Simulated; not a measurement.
**Fe3Si: the effect of functional**

Fe3Si:

```
Fe Si
1.0
     2.83564    0.00000    0.00000
     0.00000    2.83564    0.00000
     0.00000    0.00000    5.50704
Fe Si
3 1
Cartesian
  1.4178 1.4178 1.3340
  0.0000 0.0000 2.7535
  1.4178 1.4178 4.1730
  0.0000 0.0000 0.0000
```

Measurements of this composition are mostly on another form, of space group No. 225.

Alike in all runs:

* Program: an electronic-structure code
* Task: band structure
* Potentials or basis: all-electron LAPW, scalar-relativistic
* Basis error allowed: 0.002 eV/atom
* k mesh: 9 × 9 × 5
* Occupations: fermi-dirac, width 0.05 eV
* Spin: collinear spin, ferromagnetic start
* Starting moments: [3.0, 3.0, 3.0, 0.0] μB

Q: One run gave: pressure 1.2 GPa; moment 6.33 μB; largest force 0.26 eV/Å. Which functional did it use?
A. PBEsol
B. LDA
C. r2SCAN

A: C.

```tsv
functional	cutoff	pressure (GPa)	moment (μB)	largest force (eV/Å)
PBEsol	291 eV (chosen from the basis error)	-8.9	4.98	0.09
LDA	292 eV (chosen from the basis error)	-16.5	4.72	0.11
r2SCAN	291 eV (chosen from the basis error)	1.2	6.33	0.26
```

Wall-clock times with 4 atoms in the input: PBEsol band structure, 26 s; LDA band structure, 27 s; r2SCAN band structure, 43 s. They ran on 4 threads of Arm Neoverse V2. Each time covers all that its run computed. The hosts were shared with other jobs. The program was a development build.
